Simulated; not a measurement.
# Calculated 71Ga NMR of the central transition for TiGa2O5

Cell: a computed structure from the Materials Project (it need not be an observed phase), taken as it stands.

```cif
data_TiGa2O5
_symmetry_space_group_name_H-M 'C2/c'
_symmetry_Int_Tables_number 15
_cell_length_a 10.0965
_cell_length_b 5.0434
_cell_length_c 7.0633
_cell_angle_alpha 90.000
_cell_angle_beta 110.598
_cell_angle_gamma 90.000
loop_
_atom_site_label
_atom_site_type_symbol
_atom_site_symmetry_multiplicity
_atom_site_Wyckoff_symbol
_atom_site_fract_x
_atom_site_fract_y
_atom_site_fract_z
Ti Ti 4 a 0.0000 0.0000 0.5000
Ga Ga 8 f 0.3638 0.9970 0.2743
O7 O 8 f 0.4155 0.8341 0.0510
O9 O 8 f 0.8151 0.1531 0.3501
O14 O 4 e 0.5000 0.3035 0.2500
```

One atom of each set is listed; the run and its k-mesh use a cell of 16 atoms with edges of 5.64, 5.64, 7.06 Å.

All values are calculated (DFT, r2SCAN, plane waves and PAW, scalar-relativistic, 500 eV cutoff, Γ-centred 5×5×4 k-points, Fermi–Dirac smearing 0.02 eV), not measured.

71Ga has I = 3/2 and Q = 107.0 mb (Pyykkö 2018); at 23.5 T its Larmor frequency is ν₀ = 306.0 MHz. Only the quadrupole interaction is simulated: positions count from each site's isotropic chemical shift, and J coupling is left out, as are shift anisotropy and dipolar coupling, which fast spinning averages.

Simulated pattern of one Ga site (fast magic-angle spinning, Gaussian broadening 0.2 kHz):

```tsv
offset (kHz)	height
-4.778	0
-4.566	5
-4.355	9
-4.144	9
-3.932	10
-3.721	13
-3.510	27
-3.298	33
-3.087	37
-2.876	43
-2.665	64
-2.453	100
-2.242	80
-2.031	72
-1.819	72
-1.608	82
-1.397	97
-1.185	76
-0.974	62
-0.763	54
-0.552	49
-0.340	43
-0.129	16
0.082	0
```

Question: Which |C_Q| and η does the pattern imply?

Answer: The pattern spans 4.41 kHz before broadening and its centre of gravity is at -1.90 kHz, which fixes P_Q; the places of the horns and steps fix η. That gives P_Q = 4.82 MHz, |C_Q| = 4.64 MHz and η = 0.49. The sign of C_Q can't be read from the pattern.

At this cell the r2SCAN pressure is -8 GPa, so with r2SCAN the cell would shrink if it were relaxed. The entry's cell may itself be off.

The run took 2 min of wall time (2 min of CPU time) and 1.1 GiB at its peak, on 1 thread of Arm Neoverse V1 (aarch64; 28 cores open to the job, memory cap 2.5 GiB, no GPU), a shared host with a load of 0.9 a core.
